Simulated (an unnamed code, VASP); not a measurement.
**One calculation of H, two programs**

INCAR

```
PREC = Accurate
ENCUT = 900
EDIFF = 1E-7
ISMEAR = -1
SIGMA = 0.05
LREAL = F
LASPH = T
NELM = 80
ALGO = Fast
ISIF = 3
LWAVE = F
LCHARG = F
GGA = PE
IBRION = 2
NSW = 60
EDIFFG = -0.005
```

KPOINTS

```
regular mesh
0
Gamma
  10 10 26
```

File POSCAR:

```
H
1.0
    2.6496387389      0.0000000000      0.0000000000
    0.0000000000      2.6496387389      0.0000000000
    0.0000000000      0.0000000000      0.9804929200
H
1
Direct
    0.0000000000      0.0000000000      0.5000000000
```

input.yaml

```yaml
crystal:
  lattice:
    - [2.6496387389, 0.0, 0.0]
    - [0.0, 2.6496387389, 0.0]
    - [0.0, 0.0, 0.98049292]
  atoms:
    - { symbol: H, position: [0.0, 0.0, 0.5] }
hamiltonian:
  xc: pbe
  pseudopotentials: { kind: paw }
kpoints:
  mp_grid: { grid: [10, 10, 26] }
scf:
  occupations: { method: fermi_dirac, width: 0.05 }
output:
  forces: true
  stress: true
  eigenvalues: true
  write_density: true
  write_potential: true
  elf: true
  volumetric_format: npy
relax:
  f_tol: 0.01
  max_steps: 40
  cell: { stress_tol: 0.05 }
```

Alike in both runs: task relaxation of cell and atoms; functional PBE; k mesh 10 × 10 × 26; occupations fermi-dirac, width 0.05 eV; no spin polarisation.

```csv
,VASP,unnamed code
version,VASP 6.6.1,unnamed code
potentials or method,"VASP PAW PBE potentials, release 64 (H_h)",unnamed-code PAW
plane-wave cutoff (eV),900,420
valence electrons in the cell,1,1
```

```csv
,VASP,unnamed code,unnamed code less VASP
"gap on the k mesh at the Fermi level, each at its own relaxed structure (eV)",none,none,-
relaxed volume (Å³/atom),8.75,11.49,+2.741
relaxed cell length with the largest relative difference (Å),2.982,3.413,+0.4312
energy change over the relaxation (meV/atom),-11,-20,-8.4
```

A gap of «none» marks a metal or a gap that the smearing closes. One of these differences is far larger than is usual between the two programs; its cause wasn't traced.

Caveats: the volume moved by over 15 %; the plane-wave basis is chosen anew once the cell has moved, so the energies of steps on either side of that aren't comparable (unnamed code).

Time and hardware:

|  | VASP | unnamed code |
| --- | --- | --- |
| wall time | not given | 11 s |
| run on | 1 core | 2 threads |
| processor | AMD EPYC 9R45 (Zen 5) | Arm Neoverse V2 |
| launch command | `mpirun -np 1 vasp_std > vasp.out` | `dft run input.yaml --threads 2 --pin off --max-ram 5632MiB --backend cpu --events-out ev --progress --plain --runs-dir out` |

Each run was timed once on a host shared with other jobs, which can slow it. The unnamed code's time covers its whole relaxation, of 17 steps. The unnamed code was a development build. These times show the scale of the cost.
